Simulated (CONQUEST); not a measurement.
# GeSe (Fm-3m) in CONQUEST: notebook

One crystal, GeSe, is run at these levels: PBE+D2, PBEsol, LDA-VWN; tasks: band structure, density of states.

Everything below comes from runs of CONQUEST 1.3. Logs are shortened: lines on timing, memory, paths and dates and some standing lists are left out, and cuts for length are marked.

**1. The structure**

The structure is cubic, space group Fm-3m (No. 225). The conventional cell has a = 5.617 Å, b = 5.617 Å, c = 5.617 Å, α = 90.00°, β = 90.00°, γ = 90.00°. Se (site symmetry m-3m) is surrounded by 6 Ge at 2.81 Å. Ge (site symmetry m-3m) has 6 Se at 2.81 Å as nearest neighbours.

Measurements of this composition are mostly on another form, of space group No. 62.

**2. Band structure, PBE+D2, collinear spin, random start (atoms moved at random, drawn with an rms of 0.02 Å)**

Contents of Conquest_input:

```
IO.Title GeSe
IO.Coordinates coords.dat
IO.FractionalAtomicCoords T
IO.Iprint 2
IO.Iprint_init 1
General.NumberOfSpecies 3
General.PseudopotentialType hamann
General.DFT_D2 T
AtomMove.TypeOfRun static
AtomMove.FullStress T
Grid.GridCutoff 80
DM.SolutionMethod diagon
Diag.MPMesh F
Diag.kT 0.00183747
minE.SCTolerance 1e-6
Diag.SmearingType 1
Diag.MPOrder 1
SC.MaxIters 100
Spin.SpinPolarised T
Spin.FixSpin F
SC.LinearMixingFactor 0.3
SC.MaxPulay 8
SC.LateStageReset 2
minE.SelfConsistent F
General.LoadRho T
Diag.KspaceLines T
Diag.NumKptLines 9
Diag.NumKpts 6
IO.writeDOS T
%block ChemicalSpeciesLabel
1 78.960 Se_1
2 78.960 Se_2
3 72.610 Ge
%endblock
%block Se_1
Atom.SpinNeUp 7.7150
Atom.SpinNeDn 8.2850
%endblock
%block Se_2
Atom.SpinNeUp 7.7950
Atom.SpinNeDn 8.2050
%endblock
%block Ge
Atom.SpinNeUp 7.0000
Atom.SpinNeDn 7.0000
%endblock
%block Diag.KpointLines
0.000000 0.000000 0.000000
0.000000 0.500000 0.000000
0.000000 0.500000 0.000000
0.500000 0.500000 0.000000
0.500000 0.500000 0.000000
0.000000 0.000000 0.000000
0.000000 0.000000 0.000000
0.000000 0.000000 0.500000
0.000000 0.000000 0.500000
0.000000 0.500000 0.500000
0.000000 0.500000 0.500000
0.500000 0.500000 0.500000
0.500000 0.500000 0.500000
0.000000 0.000000 0.500000
0.000000 0.500000 0.000000
0.000000 0.500000 0.500000
0.500000 0.500000 0.000000
0.500000 0.500000 0.500000
%endblock
```

Contents of coords.dat:

```
    7.5055258733     0.0000000000     0.0000000000
    0.0000000000     7.5055258733     0.0000000000
    0.0000000000     0.0000000000    10.6144164833
4
  0.4981015000   0.4955905000   0.9980315000 1 T T T
  0.9981015000   0.9955905000   0.4980315000 2 T T T
  0.0031125000   0.9973375000   0.9995465000 3 T T T
  0.5031125000   0.4973375000   0.4995465000 3 T T T
```

Contents of Conquest_input (of the self-consistent run):

```
IO.Title GeSe
IO.Coordinates coords.dat
IO.FractionalAtomicCoords T
IO.Iprint 2
IO.Iprint_init 1
General.NumberOfSpecies 3
General.PseudopotentialType hamann
General.DFT_D2 T
AtomMove.TypeOfRun static
AtomMove.FullStress T
Grid.GridCutoff 80
DM.SolutionMethod diagon
Diag.MPMesh T
Diag.GammaCentred T
Diag.MPMeshX 7
Diag.MPMeshY 7
Diag.MPMeshZ 5
Diag.kT 0.00183747
minE.SCTolerance 1e-6
Diag.SmearingType 1
Diag.MPOrder 1
SC.MaxIters 100
IO.AtomChargeOutput T
Spin.SpinPolarised T
Spin.FixSpin F
SC.LinearMixingFactor 0.3
SC.MaxPulay 8
SC.LateStageReset 2
IO.DumpChargeDensity T
IO.DumpTotPot T
%block ChemicalSpeciesLabel
1 78.960 Se_1
2 78.960 Se_2
3 72.610 Ge
%endblock
%block Se_1
Atom.SpinNeUp 7.7150
Atom.SpinNeDn 8.2850
%endblock
%block Se_2
Atom.SpinNeUp 7.7950
Atom.SpinNeDn 8.2050
%endblock
%block Ge
Atom.SpinNeUp 7.0000
Atom.SpinNeDn 7.0000
%endblock
```

Potentials or basis: PseudoDojo NC PBE, SZP, grid cutoff 80 Ha.

Command:

```sh
Conquest   # self-consistent run
Conquest   # the run along the path, in the same folder
```

The program printed:

```text
Simulation cell dimensions:     7.5055 a0 x     7.5055 a0 x    10.6144 a0

      Atomic coordinates (a0)
         Atom         X         Y         Z  Species
            1    3.7385    3.7197   10.5935        1
            2    7.4913    7.4724    5.2863        2
            3    0.0234    7.4855   10.6096        3
            4    3.7761    3.7328    5.3024        3
    Using
        This calculation includes non-local pseudopotentials,
         with a maximum core radius of      7.09479220

    Job title: GeSe
    Job to be run: static calculation

    Ground state search:
      Support functions represented with PAO basis
      1:1 PAO to SF mapping
      Spin-polarised electrons; population difference free
      Solving for the K matrix using diagonalisation
      Using order  1 Methfessel-Paxton smearing

    Integration grid size:     32 x   32 x   48

    Integration grid spacing:  0.235 a0 x 0.235 a0 x 0.221 a0

    Number of species:  3
    --------------------------------------------------------
    |   #  mass (au)  Charge (e)  SF Rad (a0)  NSF  Label  |
    --------------------------------------------------------
    |   1     78.960      16.000        6.802   14  Se_1   |
    |   2     78.960      16.000        6.802   14  Se_2   |
    |   3     72.610      14.000        7.506   14  Ge     |
    --------------------------------------------------------

    The functional used will be GGA PBE96

           radial cut-off to be used is taken to be max PAO cut-off radius for this species:    6.366323

           greatest ang. mom. for making density from PAOs:  2

           radial cut-off to be used is taken to be max PAO cut-off radius for this species:    6.366323

           greatest ang. mom. for making density from PAOs:  2

           radial cut-off to be used is taken to be max PAO cut-off radius for this species:    7.094792

           greatest ang. mom. for making density from PAOs:  2
    Minimum blocs/proc is      768. Maximum blocs/proc is      768
    set_atom_dens: In set_atomic_density, electrons (spin=1):      29.510000000000
    set_atom_dens: In set_atomic_density, electrons (spin=2):      30.490000000000
 matrix_size & matrix_size_padH =           56          56

    Screened ion int: energy:    -325.507636675766 Ha

          Harris-Foulkes Energy            :      -421.142093070671081 Ha
          GroundState Energy (kT --> 0)    :      -421.142081111870993 Ha
          Free Energy (E-TS)               :      -421.142075132470950 Ha
          DFT Total Energy                 :      -421.070826689059857 Ha
          Total number of electrons        :        60.000061267978083
          Number of electrons spin up      :        30.000033489993442
          Number of electrons spin down    :        30.000027777984641
          Spin polarisation (NeUP - NeDN)  :         0.000005712008800
      | Number of electrons (u/d)=        30.000033       30.000028
      |* band energy as 2Tr[K.H] =       -68.120452750576391 Ha
      |  screened ion-ion energy =      -325.507636675765923 Ha
      |  Ha correction           =         1.521584838059670 Ha
      |  XC correction           =       -28.994658504375497 Ha
      | GS Energy with kT -> 0   =      -421.142081111870993 Ha
      | Free Energy as E-TS      =      -421.142075132470950 Ha
      |* Harris-Foulkes energy   =      -421.142093070671081 Ha
      |* DFT total energy        =      -421.070826689059857 Ha
      |  estimated accuracy      =        -0.071266381611224 Ha
    get_E_and_F: Change in energy during last step of electronic optimisation:  0.00000E+00

    BIBLIOGRAPHY: Please consider citing the following references in the conquest.bib file

    CONQUEST:         Bowler2002pt, Miyazaki2004, Nakata2020
    Basis:            Bowler2019
    DM:               Bowler:2006xr
    Pseudopotentials: Hamann2013, Bowler2019
    XC functional:    Perdew1996
```

Run time: 5.5 s. Hardware: 1 thread of Intel Xeon 6975P-C (Granite Rapids), shared host; peak memory 0.28 GiB.

Results:

```yaml
Band_gap_along_the_path: none (metal or under the smearing width)
Net_moment: 0.00 μB per cell
```

Levels at the corners of the path, in eV from the Fermi level:
Spin up:
```tsv
point	band 26	band 27	band 28	band 29	band 30	band 31	band 32	band 33	band 34	band 35
Γ	-4.05	-4.05	-2.20	-2.20	-2.20	3.12	4.40	4.40	4.41	5.95
X	-4.51	-2.16	-2.16	-0.94	-0.94	1.35	1.35	1.74	1.74	5.15
M	-6.23	-4.05	-4.05	-4.05	-4.05	3.12	3.13	5.95	5.95	5.96
Γ	-4.05	-4.05	-2.20	-2.20	-2.20	3.12	4.40	4.40	4.41	5.95
Z	-3.27	-3.27	-3.27	-2.14	-2.14	2.67	2.67	4.37	4.37	4.88
R	-1.96	-1.96	-1.96	0.33	0.34	0.48	0.48	0.75	0.75	0.75
A	-5.36	-5.36	-5.36	-0.82	-0.82	1.34	1.34	5.86	5.86	5.86
Z	-3.27	-3.27	-3.27	-2.14	-2.14	2.67	2.67	4.37	4.37	4.88
X	-4.51	-2.16	-2.16	-0.94	-0.94	1.35	1.35	1.74	1.74	5.15
R	-1.96	-1.96	-1.96	0.33	0.34	0.48	0.48	0.75	0.75	0.75
M	-6.23	-4.05	-4.05	-4.05	-4.05	3.12	3.13	5.95	5.95	5.96
A	-5.36	-5.36	-5.36	-0.82	-0.82	1.34	1.34	5.86	5.86	5.86
```
Spin down:
```
point  band 27  band 28  band 29  band 30  band 31  band 32  band 33  band 34
    Γ    -4.05    -2.20    -2.20    -2.20     3.12     4.40     4.40     4.41
    X    -2.16    -2.16    -0.94    -0.94     1.35     1.35     1.74     1.74
    M    -4.05    -4.05    -4.05    -4.05     3.12     3.13     5.95     5.95
    Γ    -4.05    -2.20    -2.20    -2.20     3.12     4.40     4.40     4.41
    Z    -3.27    -3.27    -2.14    -2.14     2.67     2.67     4.37     4.37
    R    -1.96    -1.96     0.33     0.34     0.48     0.48     0.75     0.75
    A    -5.36    -5.36    -0.82    -0.82     1.34     1.34     5.86     5.86
    Z    -3.27    -3.27    -2.14    -2.14     2.67     2.67     4.37     4.37
    X    -2.16    -2.16    -0.94    -0.94     1.35     1.35     1.74     1.74
    R    -1.96    -1.96     0.33     0.34     0.48     0.48     0.75     0.75
    M    -4.05    -4.05    -4.05    -4.05     3.12     3.13     5.95     5.95
    A    -5.36    -5.36    -0.82    -0.82     1.34     1.34     5.86     5.86
```

Caveat: the atomic basis is small; the box holds several primitive cells, so bands are folded and the points are those of the box's own zone; the basis of atomic orbitals isn't converged, which shifts pressures, moduli and gaps.

**3. Density of states, PBEsol (volume scaled by 1.04)**

Contents of Conquest_input:

```
IO.Title GeSe
IO.Coordinates coords.dat
IO.FractionalAtomicCoords F
IO.Iprint 2
IO.Iprint_init 1
General.NumberOfSpecies 2
General.PseudopotentialType hamann
General.DistanceUnits A
General.NetCharge 1
AtomMove.TypeOfRun static
AtomMove.FullStress T
Grid.GridCutoff 120
DM.SolutionMethod diagon
Diag.MPMesh T
Diag.GammaCentred F
Diag.MPMeshX 5
Diag.MPMeshY 5
Diag.MPMeshZ 4
Diag.kT 0.00099223
minE.SCTolerance 1e-3
SC.MaxIters 100
IO.AtomChargeOutput T
SC.MaxPulay 2
IO.writeDOS T
IO.write_proj_DOS T
IO.DumpChargeDensity T
IO.DumpTotPot T
%block ChemicalSpeciesLabel
1 78.960 Se
2 72.610 Ge
%endblock
```

Contents of coords.dat:

```
    4.0240191530     0.0000000000     0.0000000000
    0.0000000000     4.0240191530     0.0000000000
    0.0000000000     0.0000000000     5.6908224620
4
  0.0000000000   0.0000000000   2.8454112310 1 T T T
  2.0120095765   2.0120095765   0.0000000000 1 T T T
  0.0000000000   0.0000000000   0.0000000000 2 T T T
  2.0120095765   2.0120095765   2.8454112310 2 T T T
```

Contents of Conquest_input (lines added for PostProcessCQ):

```
Process.Job pdos
Process.min_DOS_E -0.7040
Process.max_DOS_E 0.2960
Process.sigma_DOS 0.005
Process.n_DOS 401
Process.pDOS_l_resolved T
```

Potentials or basis: PseudoDojo NC PBEsol, SZ, grid cutoff 120 Ha.

Command:

```sh
Conquest
PostProcessCQ   # after the lines are added to Conquest_input
```

It took 4 s on 1 thread of Intel Xeon 6975P-C (Granite Rapids), shared host; peak memory 0.28 GiB.

These settings aren't checked as converged (typed here: SC.MaxPulay = 2; minE.SCTolerance = 1e-3; Diag.GammaCentred = F): the numbers below hold their error.

What came out:

* Free energy: -11445.7545 eV
* Mulliken charges: Se -0.41; Ge -0.09 e

Caveat: the cell carries a net charge on a neutralising background, which shifts energy and pressure; the log labels positions in bohr as Å; the atomic basis is small; Mulliken charges move with the basis; this odd mesh misses L, where the gap lies, so gap, dielectric constants and Born charges aren't listed; the basis of atomic orbitals isn't converged, which shifts pressures, moduli and gaps.

(Part 1 of 2 ends here.)
